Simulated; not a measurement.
# SiO2: a line through an energy map

How does the energy of SiO2 (P4_2/mnm, No. 136; 6 atoms in the cell) vary with shift of O3 along [0 1 0], at shift of O3 along [0 0 1] = −0.232 Å?

Program: an electronic-structure code. Level of theory: DFT LDA, scalar-relativistic, plane waves, PAW. These are calculated values, not measurements.

31 further runs of the same task are left out: 1 that didn't finish, 30 set aside as unsound or not needed.

## (1) The system as given

It takes space group P4_2/mnm (No. 136, tetragonal). The conventional cell has a = 4.155 Å, b = 4.155 Å, c = 2.661 Å, α = 90.00°, β = 90.00°, γ = 90.00°. Si (site symmetry mmm) is surrounded by 6 O at 1.75 to 1.80 Å. Around O (site symmetry m2m) lie 3 Si at 1.75 to 1.80 Å.

As a file:

```cif
data_structure
_symmetry_space_group_name_H-M 'P4_2/mnm'
_symmetry_Int_Tables_number 136
_cell_length_a 4.1549
_cell_length_b 4.1549
_cell_length_c 2.6614
_cell_angle_alpha 90.000
_cell_angle_beta 90.000
_cell_angle_gamma 90.000
_cell_volume 45.94
loop_
_atom_site_label
_atom_site_type_symbol
_atom_site_symmetry_multiplicity
_atom_site_Wyckoff_symbol
_atom_site_fract_x
_atom_site_fract_y
_atom_site_fract_z
_atom_site_occupancy
Si1 Si 2 a 0.50000 0.50000 0.50000 1
O1 O 4 f 0.69444 0.69444 0.00000 1
```

It goes back to an entry of the Materials Project, which need not be the stable form.

It is the result of an earlier relaxation at this level (volume 7.66 Å³/atom; gap on the mesh: 5.82 eV).

## (2) The scan

Atoms count from 1 in the order of the input.

One atom moved over a plane, all else fixed.

- shift of O3 along [0 1 0]: 11 values from −0.580 to 0.580 Å
- shift of O3 along [0 0 1]: 11 values from −0.580 to 0.580 Å

Nothing else is relaxed (all other atoms fixed). Energies count from the relaxed crystal. Points are written as (first, second).

## (3) Point (−0.580 Å, −0.232 Å)

The input, input.yaml:

```yaml
crystal:
  lattice:
    - [4.1548619926, 0.0, 0.0]
    - [0.0, 4.1548619926, 0.0]
    - [0.0, 0.0, 2.6614337312]
  atoms:
    - { symbol: Si, position: [0.5, 0.5, 0.5] }
    - { symbol: Si, position: [0.0, 0.0, 0.0] }
    - { symbol: O, position: [0.6944352006, 0.5548397096, -0.0871710602] }
    - { symbol: O, position: [0.1944352006, 0.8055647994, 0.5] }
    - { symbol: O, position: [0.3055647994, 0.3055647994, 0.0] }
    - { symbol: O, position: [0.8055647994, 0.1944352006, 0.5] }
basis:
  ecutwfc: 420
kpoints:
  mp_grid: { grid: [6, 6, 8] }
hamiltonian:
  xc: lda
  pseudopotentials: { kind: paw, paw: { folder: soft_1 } }
scf:
  occupations: { method: gaussian, width: 0.05 }
output:
  forces: true
  stress: true
  eigenvalues: true
```

On the command line:

```sh
$ dft run input.yaml --threads 2 --pin off --max-ram 4096MiB --backend cpu --events-out ev --progress --plain --runs-dir out
```

The log of the run, shortened:

```text
Warning: <dir> the record states the generating functional pbe (its physics header spells it `PBE`), which answers neither for hamiltonian.xc's functional nor for the lda family's — results may be inconsistent (PPs are generated against a specific XC)
[...]
Warning: RAYON_NUM_THREADS=2 ignored (pool sized by the plan → 2); use --threads N
[...]
Pseudopotentials: kind: paw
Pseudopotential: Si, paw, valence charge 4, recommended cutoff 420 eV (normal), <dir>
Pseudopotential: O, paw, valence charge 6, recommended cutoff 420 eV (normal), <dir>
Functional definition: SPW92
[...]
Crystal: 6 atoms, lattice volume = 45.944 Å³
Basis set: ecut = 420 eV, 913 PW (Γ)
Bands: 22, of which v1, the nominal top of the filled ones, is band 16 counted from 1 (15 counted from 0)
Symmetry: 1 space group operations
Space group: P1 (ITA 1), of the structure as read, at distance tolerance 3.6e-5 Å
k-points: 148 of 288 (time reversal used)
[...]
SCF iter   1: F=—  HF=-3443.421784 eV  |F-HF|=—  |Δ(HF+E_count)|=         —  Δρ=1.69e-1  dr2=1.07e1  ethr=3.10e-3  ⟨swp⟩=6.0  Hψ=18513  notcnv=0  defer=16
[...]
SCF iter   8: F=-3440.180352 eV  HF=-3440.180352 eV  |F-HF|=2.60e-9  |Δ(HF+E_count)|=   1.36e-7  Δρ=7.38e-6  dr2=9.75e-9  ethr=3.13e-10  ⟨swp⟩=9.7  Hψ=17159  notcnv=0
[...]
SCF converged after 8 iterations
Free energy (F): -3440.180352 eV
[...]
E sigma→0 (E₀):  -3440.180352 eV
Fermi energy:    12.718196 eV
[...]
--- Forces (eV/Å), atoms counted from 1 ---
  atom   1  Si    -9.75174774    -5.08860394   -12.48115540
  atom   2  Si     1.19424997     1.63845934    -0.17642234
  atom   3  O     11.43200865    13.64907258    15.09842786
  atom   4  O      0.44041346    -0.46378981    -0.51853949
  atom   5  O     -4.38363791    -3.13415218     0.44397409
  atom   6  O      1.06866556    -6.60099167    -2.36629534
[...]
--- Stress (GPa, compression-positive) ---
       50.310667      14.926578      26.657902
       14.926580      29.840235      14.160021
       26.657905      14.160020      49.423754
  P = ⅓ Tr σ = 43.1916 GPa (431.916 kbar)
--- Band table (eV; the first three rows and the last of 148) ---
  k-point 0: bands = ["-12.6935", "-9.3576", "-8.1723", "-7.3954", "0.5241", "3.0099", "3.6591", "4.1722", "4.7435", "5.7453", "6.2938", "7.2393", "7.9898", "9.7218", "9.8916", "10.5442", "14.8922", "16.9417", "18.5175", "19.3758", "21.2330"]
[...]
```

Run time: 17 s. Hardware: 2 threads of Arm Neoverse N1, shared host; peak memory 0.4 GiB.

Energy on the map's scale: 5.3 eV.

## (4) Grid point (−0.464 Å, −0.232 Å)

input.yaml, as its differences from that of step 3:

```diff
@@ -8,3 +8,3 @@
     - { symbol: Si, position: [0.0, 0.0, 0.0] }
-    - { symbol: O, position: [0.6944352006, 0.5548397096, -0.0871710602] }
+    - { symbol: O, position: [0.6944352006, 0.5827588078, -0.0871710602] }
     - { symbol: O, position: [0.1944352006, 0.8055647994, 0.5] }
```

On the command line:

```sh
$ dft run input.yaml --threads 2 --pin off --max-ram 4096MiB --backend cpu --events-out ev --progress --plain --runs-dir out
```

The log of the run, shortened:

```text
[...]
SCF converged after 8 iterations
Free energy (F): -3441.667595 eV
[...]
E sigma→0 (E₀):  -3441.667595 eV
Fermi energy:    12.895512 eV
[...]
--- Forces (eV/Å), atoms counted from 1 ---
  atom   1  Si    -8.07361865    -5.26382579   -10.54943092
  atom   2  Si     0.89628091     1.18902304    -0.21776565
  atom   3  O      9.40731150    11.91754829    12.91160584
  atom   4  O      0.29545273    -0.31688554    -0.63664467
  atom   5  O     -3.21329476    -2.46362439     0.32482103
  atom   6  O      0.68783574    -5.06224959    -1.83259619
[...]
--- Stress (GPa, compression-positive) ---
       38.195597      14.715258      22.758682
       14.715259      25.223260      14.410508
       22.758684      14.410507      36.092310
  P = ⅓ Tr σ = 33.1704 GPa (331.704 kbar)
--- Band table (eV; the first three rows and the last of 148) ---
  k-point 0: bands = ["-12.5285", "-9.1693", "-8.2137", "-7.5885", "0.3316", "3.2015", "3.8209", "4.2163", "4.7839", "5.4471", "6.4140", "7.1892", "7.9267", "9.6383", "9.7679", "10.4775", "15.3136", "16.8640", "18.5709", "19.2105", "21.4441"]
[...]
```

It took 16 s on 2 threads of Arm Neoverse N1, shared host; peak memory 0.4 GiB.

Energy on the map's scale: 3.8 eV.

## (5) The run at (−0.348 Å, −0.232 Å)

input.yaml, as its differences from that of step 4:

```diff
@@ -8,3 +8,3 @@
     - { symbol: Si, position: [0.0, 0.0, 0.0] }
-    - { symbol: O, position: [0.6944352006, 0.5827588078, -0.0871710602] }
+    - { symbol: O, position: [0.6944352006, 0.610677906, -0.0871710602] }
     - { symbol: O, position: [0.1944352006, 0.8055647994, 0.5] }
```

On the command line:

```sh
$ dft run input.yaml --threads 2 --pin off --max-ram 4096MiB --backend cpu --events-out ev --progress --plain --runs-dir out
```

The log of the run, shortened:

```text
Warning: <dir> the record states the generating functional pbe (its physics header spells it `PBE`), which answers neither for hamiltonian.xc's functional nor for the lda family's — results may be inconsistent (PPs are generated against a specific XC)
[...]
Warning: RAYON_NUM_THREADS=2 ignored (pool sized by the plan → 2); use --threads N
[...]
[... 4 set-up lines as earlier in the session ...]
[...]
Crystal: 6 atoms, lattice volume = 45.944 Å³
Basis set: ecut = 420 eV, 913 PW (Γ)
Bands: 22, of which v1, the nominal top of the filled ones, is band 16 counted from 1 (15 counted from 0)
[... 2 set-up lines as earlier in the session ...]
k-points: 148 of 288 (time reversal used)
[...]
SCF iter   8: F=-3442.927491 eV  HF=-3442.927491 eV  |F-HF|=6.64e-11  |Δ(HF+E_count)|=   5.20e-8  Δρ=3.92e-6  dr2=2.14e-9  ethr=3.13e-10  ⟨swp⟩=5.0  Hψ=11734  notcnv=0
[...]
SCF converged after 8 iterations
Free energy (F): -3442.927491 eV
[...]
E sigma→0 (E₀):  -3442.927491 eV
Fermi energy:    13.064522 eV
[...]
--- Forces (eV/Å), atoms counted from 1 ---
  atom   1  Si    -6.17596861    -4.81993533    -8.33894827
  atom   2  Si     0.57181915     0.73326541    -0.26333000
  atom   3  O      7.23031657     9.73091581    10.55999023
  atom   4  O      0.16333313    -0.18383061    -0.74268227
  atom   5  O     -2.19641155    -1.79231918     0.22852718
  atom   6  O      0.40690018    -3.66810906    -1.44355513
[...]
--- Stress (GPa, compression-positive) ---
       27.062491      12.615118      17.642648
       12.615119      20.492660      13.074972
       17.642650      13.074972      24.026539
  P = ⅓ Tr σ = 23.8606 GPa (238.606 kbar)
--- Band table (eV; the first three rows and the last of 148) ---
  k-point 0: bands = ["-12.3868", "-8.9532", "-8.2509", "-7.7608", "0.1264", "3.3785", "3.9243", "4.2064", "4.8583", "5.2365", "6.5757", "7.1669", "7.8624", "9.5621", "9.7168", "10.4343", "15.6948", "16.8173", "18.6206", "19.0808", "21.6094"]
[...]
```

Run time: 17 s. Hardware: 2 threads of Arm Neoverse N1, shared host; peak memory 0.4 GiB.

That is 2.5 eV from the zero.

## (6) Point (−0.232 Å, −0.232 Å)

input.yaml, as its differences from that of step 5:

```diff
@@ -8,3 +8,3 @@
     - { symbol: Si, position: [0.0, 0.0, 0.0] }
-    - { symbol: O, position: [0.6944352006, 0.610677906, -0.0871710602] }
+    - { symbol: O, position: [0.6944352006, 0.6385970042, -0.0871710602] }
     - { symbol: O, position: [0.1944352006, 0.8055647994, 0.5] }
```

On the command line:

```sh
$ dft run input.yaml --threads 2 --pin off --max-ram 4096MiB --backend cpu --events-out ev --progress --plain --runs-dir out
```

The log of the run, shortened:

```text
Warning: <dir> the record states the generating functional pbe (its physics header spells it `PBE`), which answers neither for hamiltonian.xc's functional nor for the lda family's — results may be inconsistent (PPs are generated against a specific XC)
[...]
Warning: RAYON_NUM_THREADS=2 ignored (pool sized by the plan → 2); use --threads N
[...]
[... 4 set-up lines as earlier in the session ...]
[...]
Crystal: 6 atoms, lattice volume = 45.944 Å³
Basis set: ecut = 420 eV, 913 PW (Γ)
Bands: 22, of which v1, the nominal top of the filled ones, is band 16 counted from 1 (15 counted from 0)
[... 2 set-up lines as earlier in the session ...]
k-points: 148 of 288 (time reversal used)
[...]
SCF iter   8: F=-3443.909704 eV  HF=-3443.909704 eV  |F-HF|=8.00e-11  |Δ(HF+E_count)|=   2.85e-8  Δρ=3.01e-6  dr2=1.19e-9  ethr=3.13e-10  ⟨swp⟩=4.9  Hψ=11001  notcnv=0
[...]
SCF converged after 8 iterations
Free energy (F): -3443.909704 eV
[...]
E sigma→0 (E₀):  -3443.909704 eV
Fermi energy:    13.204823 eV
[...]
--- Forces (eV/Å), atoms counted from 1 ---
  atom   1  Si    -4.29600204    -3.86943688    -6.14392360
  atom   2  Si     0.26135174     0.33285367    -0.30213384
  atom   3  O      5.09496016     7.14688813     8.30694522
  atom   4  O      0.05739779    -0.07467846    -0.83440188
  atom   5  O     -1.32791094    -1.14593116     0.15258916
  atom   6  O      0.21019919    -2.38970279    -1.17907432
[...]
--- Stress (GPa, compression-positive) ---
       17.540119       9.365780      12.221256
        9.365781      15.465432      10.384247
       12.221257      10.384248      14.147931
  P = ⅓ Tr σ = 15.7178 GPa (157.178 kbar)
--- Band table (eV; the first three rows and the last of 148) ---
  k-point 0: bands = ["-12.2675", "-8.7108", "-8.2749", "-7.9145", "-0.0910", "3.5413", "3.9555", "4.1077", "4.9513", "5.1645", "6.7860", "7.1717", "7.8061", "9.5439", "9.6790", "10.4222", "15.9875", "16.8183", "18.6474", "18.9865", "21.5834"]
[...]
```

It took 17 s on 2 threads of Arm Neoverse N1, shared host; peak memory 0.4 GiB.

On the map this point reads 1.5 eV.

## (7) Changed: xc rpbe, dr2_threshold 1.0e-09

input.yaml, as its differences from that of step 6:

```diff
@@ -17,3 +17,3 @@
 hamiltonian:
-  xc: lda
+  xc: rpbe
   pseudopotentials: { kind: paw, paw: { folder: soft_1 } }
@@ -21,5 +21,6 @@
   occupations: { method: gaussian, width: 0.05 }
+  convergence: { dr2_threshold: 1.0e-09 }
 output:
   forces: true
+  eigenvalues: true
   stress: true
-  eigenvalues: true
```

On the command line:

```sh
$ dft run input.yaml --threads 2 --pin off --max-ram 4096MiB --backend cpu --events-out ev --progress --plain --runs-dir out
```

The log of the run, shortened:

```text
Warning: output.stress: scf.convergence.dr2_threshold = 1e-9 eV is looser than the 6e-10 eV advised for a printed stress (1e-10 eV for each atom of the cell: 6). What an SCF threshold leaves in a stress goes as its square root, and in the free energy as the threshold itself, and one [...]
Warning: RAYON_NUM_THREADS=2 ignored (pool sized by the plan → 2); use --threads N
[...]
[... 3 set-up lines as earlier in the session ...]
Functional definition: RPBE
[...]
Crystal: 6 atoms, lattice volume = 45.944 Å³
Basis set: ecut = 420 eV, 913 PW (Γ), exchange–correlation on 60×60×36 points (8 copies of the dense FFT grid, shifted against one another)
Bands: 22, of which v1, the nominal top of the filled ones, is band 16 counted from 1 (15 counted from 0)
[... 2 set-up lines as earlier in the session ...]
k-points: 148 of 288 (time reversal used)
[...]
SCF iter   9: F=-3557.899765 eV  HF=-3557.899765 eV  |F-HF|=1.86e-10  |Δ(HF+E_count)|=   1.87e-8  Δρ=1.05e-6  dr2=3.04e-10  ethr=3.13e-12  ⟨swp⟩=10.1  Hψ=16577  notcnv=0
[...]
SCF converged after 9 iterations
Free energy (F): -3557.899765 eV
[...]
E sigma→0 (E₀):  -3557.899765 eV
Fermi energy:    13.697804 eV
[...]
--- Forces (eV/Å), atoms counted from 1 ---
  atom   1  Si    -4.49477670    -3.93460372    -6.43897244
  atom   2  Si     0.18336891     0.26765829    -0.29026081
  atom   3  O      5.50557222     7.57126812     8.66139612
  atom   4  O      0.18579768    -0.18339251    -0.87090266
  atom   5  O     -1.47343945    -1.30274881     0.16441566
  atom   6  O      0.09347817    -2.41818225    -1.22567999
[...]
--- Stress (GPa, compression-positive) ---
       38.537988       9.119989      12.962914
        9.119995      36.223699      10.988897
       12.962920      10.988891      36.101295
  P = ⅓ Tr σ = 36.9543 GPa (369.543 kbar)
--- Band table (eV; the first three rows and the last of 148) ---
  k-point 0: bands = ["-12.0439", "-8.6194", "-8.1990", "-7.8425", "0.3749", "4.0799", "4.5551", "4.6527", "5.4697", "5.6828", "7.2687", "7.6515", "8.2866", "9.9953", "10.1345", "10.8526", "16.5430", "17.6178", "19.3631", "19.7041", "22.5569"]
[...]
```

It took 17 s on 2 threads of Arm Neoverse N1, shared host; peak memory 0.4 GiB.

| run | ending | energy change | pressure (GPa) | gap (eV) | force (eV/Å) | cycles | time |
| --- | --- | --- | --- | --- | --- | --- | --- |
| step 6 | converged | - | 15.7 | 5.57 | 12.08 | 8 | 17 s |
| variant | converged | not comparable | 37.0 | 5.69 | 12.75 | 9 | 17 s |

After a change of functional the difference of the totals has no physical meaning; the pressure goes from 15.7 to 37.0 GPa, the gap on the mesh goes from 5.57 to 5.69 eV and the largest force goes from 12.08 to 12.75 eV/Å. At this fixed cell a higher pressure means that this functional prefers a larger volume than the reference.

## (8) The run at (−0.116 Å, −0.232 Å)

input.yaml, as its differences from that of step 6:

```diff
@@ -8,3 +8,3 @@
     - { symbol: Si, position: [0.0, 0.0, 0.0] }
-    - { symbol: O, position: [0.6944352006, 0.6385970042, -0.0871710602] }
+    - { symbol: O, position: [0.6944352006, 0.6665161024, -0.0871710602] }
     - { symbol: O, position: [0.1944352006, 0.8055647994, 0.5] }
```

On the command line:

```sh
$ dft run input.yaml --threads 2 --pin off --max-ram 4096MiB --backend cpu --events-out ev --progress --plain --runs-dir out
```

The log of the run, shortened:

```text
Warning: <dir> the record states the generating functional pbe (its physics header spells it `PBE`), which answers neither for hamiltonian.xc's functional nor for the lda family's — results may be inconsistent (PPs are generated against a specific XC)
[...]
Warning: RAYON_NUM_THREADS=2 ignored (pool sized by the plan → 2); use --threads N
[...]
[... 4 set-up lines as earlier in the session ...]
[...]
Crystal: 6 atoms, lattice volume = 45.944 Å³
Basis set: ecut = 420 eV, 913 PW (Γ)
Bands: 22, of which v1, the nominal top of the filled ones, is band 16 counted from 1 (15 counted from 0)
[... 2 set-up lines as earlier in the session ...]
k-points: 148 of 288 (time reversal used)
[...]
SCF iter   9: F=-3444.575192 eV  HF=-3444.575192 eV  |F-HF|=1.16e-8  |Δ(HF+E_count)|=   1.09e-7  Δρ=1.08e-5  dr2=2.21e-8  ethr=3.13e-10  ⟨swp⟩=3.6  Hψ=13712  notcnv=0
[...]
SCF converged after 9 iterations
Free energy (F): -3444.575192 eV
[...]
E sigma→0 (E₀):  -3444.575192 eV
Fermi energy:    13.290781 eV
[...]
--- Forces (eV/Å), atoms counted from 1 ---
  atom   1  Si    -2.62970806    -2.61783976    -4.18910752
  atom   2  Si     0.02793990     0.05203950    -0.31975005
  atom   3  O      3.11930359     4.29517478     6.34604495
  atom   4  O     -0.00643676    -0.00056957    -0.90871289
  atom   5  O     -0.59698520    -0.54185539     0.09399162
  atom   6  O      0.08587713    -1.18697495    -1.02248453
[...]
--- Stress (GPa, compression-positive) ---
       10.190147       5.959209       7.229086
        5.959209      10.284508       6.870556
        7.229087       6.870556       7.149060
  P = ⅓ Tr σ = 9.2079 GPa (92.079 kbar)
--- Band table (eV; the first three rows and the last of 148) ---
  k-point 0: bands = ["-12.1727", "-8.4594", "-8.2845", "-8.0362", "-0.3148", "3.6853", "3.8822", "3.9938", "5.0364", "5.2082", "7.0291", "7.1978", "7.7798", "9.5637", "9.6573", "10.4456", "16.1360", "16.8951", "18.6362", "18.9222", "21.4128"]
[...]
```

Run time: 18 s. Hardware: 2 threads of Arm Neoverse N1, shared host; peak memory 0.4 GiB.

Energy on the map's scale: 0.9 eV.

## (9) Grid point (0.000 Å, −0.232 Å)

input.yaml, as its differences from that of step 8:

```diff
@@ -8,3 +8,3 @@
     - { symbol: Si, position: [0.0, 0.0, 0.0] }
-    - { symbol: O, position: [0.6944352006, 0.6665161024, -0.0871710602] }
+    - { symbol: O, position: [0.6944352006, 0.6944352006, -0.0871710602] }
     - { symbol: O, position: [0.1944352006, 0.8055647994, 0.5] }
```

On the command line:

```sh
$ dft run input.yaml --threads 2 --pin off --max-ram 4096MiB --backend cpu --events-out ev --progress --plain --runs-dir out
```

The log of the run, shortened:

```text
[...]
SCF converged after 8 iterations
Free energy (F): -3444.901508 eV
[...]
E sigma→0 (E₀):  -3444.901508 eV
Fermi energy:    13.313911 eV
[...]
--- Forces (eV/Å), atoms counted from 1 ---
  atom   1  Si    -1.30280174    -1.30280174    -2.60112734
  atom   2  Si    -0.04085252    -0.04085252    -0.29776744
  atom   3  O      1.32153476     1.32153476     4.77420334
  atom   4  O     -0.01416931     0.02707168    -0.96253436
  atom   5  O      0.00920440     0.00920440     0.04973791
  atom   6  O      0.02707168    -0.01416931    -0.96253436
[...]
--- Stress (GPa, compression-positive) ---
        5.464261       3.432426       3.141212
        3.432426       5.464261       3.141212
        3.141212       3.141212       3.346154
  P = ⅓ Tr σ = 4.7582 GPa (47.582 kbar)
--- Band table (eV; the first three rows and the last of 89) ---
  k-point 0: bands = ["-12.1052", "-8.3363", "-8.2791", "-8.0024", "-0.5332", "3.6798", "3.8445", "3.9350", "5.0910", "5.3090", "7.2307", "7.2383", "7.8441", "9.5877", "9.6647", "10.5033", "16.1245", "17.0418", "18.5948", "18.8653", "21.1954"]
[...]
```

Run time: 9.6 s. Hardware: 2 threads of Arm Neoverse N1, shared host; peak memory 0.35 GiB.

Energy on the map's scale: 0.5 eV.

## (10) Point (0.116 Å, −0.232 Å)

input.yaml, as its differences from that of step 9:

```diff
@@ -8,3 +8,3 @@
     - { symbol: Si, position: [0.0, 0.0, 0.0] }
-    - { symbol: O, position: [0.6944352006, 0.6944352006, -0.0871710602] }
+    - { symbol: O, position: [0.6944352006, 0.7223542988, -0.0871710602] }
     - { symbol: O, position: [0.1944352006, 0.8055647994, 0.5] }
```

On the command line:

```sh
$ dft run input.yaml --threads 2 --pin off --max-ram 4096MiB --backend cpu --events-out ev --progress --plain --runs-dir out
```

The log of the run, shortened:

```text
Warning: <dir> the record states the generating functional pbe (its physics header spells it `PBE`), which answers neither for hamiltonian.xc's functional nor for the lda family's — results may be inconsistent (PPs are generated against a specific XC)
[...]
Warning: RAYON_NUM_THREADS=2 ignored (pool sized by the plan → 2); use --threads N
[...]
[... 4 set-up lines as earlier in the session ...]
[...]
Crystal: 6 atoms, lattice volume = 45.944 Å³
Basis set: ecut = 420 eV, 913 PW (Γ)
Bands: 22, of which v1, the nominal top of the filled ones, is band 16 counted from 1 (15 counted from 0)
[... 2 set-up lines as earlier in the session ...]
k-points: 148 of 288 (time reversal used)
[...]
SCF iter   8: F=-3444.881186 eV  HF=-3444.881187 eV  |F-HF|=1.97e-8  |Δ(HF+E_count)|=   7.43e-7  Δρ=1.94e-5  dr2=6.36e-8  ethr=3.13e-10  ⟨swp⟩=10.1  Hψ=17147  notcnv=0
[...]
SCF converged after 8 iterations
Free energy (F): -3444.881186 eV
[...]
E sigma→0 (E₀):  -3444.881186 eV
Fermi energy:    13.282571 eV
[...]
--- Forces (eV/Å), atoms counted from 1 ---
  atom   1  Si    -0.36251988    -0.13300580    -1.41384969
  atom   2  Si     0.17096944     0.12605841    -0.21336797
  atom   3  O     -0.38122099    -1.67002066     3.59754396
  atom   4  O      0.03891876    -0.00039027    -0.99403401
  atom   5  O      0.50171607     0.50091688     0.01726355
  atom   6  O      0.03213680     1.17643234    -0.99358100
[...]
--- Stress (GPa, compression-positive) ---
        3.728051       2.667192       0.191349
        2.667192       1.768959      -0.315662
        0.191350      -0.315661       2.669128
  P = ⅓ Tr σ = 2.7220 GPa (27.220 kbar)
--- Band table (eV; the first three rows and the last of 148) ---
  k-point 0: bands = ["-12.0668", "-8.4386", "-8.2457", "-7.7495", "-0.7290", "3.5262", "3.8699", "3.9543", "5.1157", "5.4266", "7.2830", "7.3029", "8.0592", "9.5980", "9.7076", "10.5814", "15.9838", "17.2092", "18.5310", "18.8087", "20.9544"]
[...]
```

It took 16 s on 2 threads of Arm Neoverse N1, shared host; peak memory 0.4 GiB.

On the map this point reads 0.6 eV.

(Continued in part 2 of 2.)
